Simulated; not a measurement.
## Strain response of SiOs

Computed with an electronic-structure code, DFT r2SCAN, scalar-relativistic, plane waves, PAW. Settings: 500 eV cutoff, 14×14×14 k-mesh, Gaussian smearing of 0.10 eV, no spin polarisation.

Starting point, cell and atoms relaxed:

```xyz
2
Lattice="2.9356 0.0000 0.0000 0.0000 2.9356 0.0000 0.0000 0.0000 2.9356" Properties=species:S:1:pos:R:3 pbc="T T T"
Si    1.4678    1.4678    1.4678
Os    0.0000    0.0000    0.0000
```

Deformation: biaxial strain in the a-b plane, with the length and tilt of c and the atoms relaxed, all within the symmetry that the strain leaves. Energies are extrapolated to zero smearing.

Spin–orbit coupling is left out, which can shift energies with elements as heavy as these.

```
strain (%)  ΔE (meV/atom) a (Å) b (Å) c (Å)
      -6.0          220.2  2.760  2.760  3.090
      -4.0           95.9  2.818  2.818  3.013
      -2.0           23.0  2.877  2.877  2.970
      +0.0            0.0  2.936  2.936  2.936
      +2.0           20.9  2.994  2.994  2.907
      +4.0           80.4  3.053  3.053  2.883
      +6.0          172.3  3.112  3.112  2.861
```

Problem. What stiffness (1/V) d²E/dε² at zero strain does a cubic fit over all points give?

Solution. A cubic fit gives (1/V) d²E/dε² = 1380 GPa at zero strain (twice the biaxial modulus).

Problem. How does the free axis c answer a small strain?

Solution. Between the innermost points its strain is -0.54 times the applied one.

Wall time of the runs with 2 atoms in the input, where recorded: r2SCAN single point, 6.6 s; r2SCAN cell relaxation (6 runs), 29 to 43 s each. They ran on one thread (processor not recorded). Each time covers all that its run computed. The program was a development build.
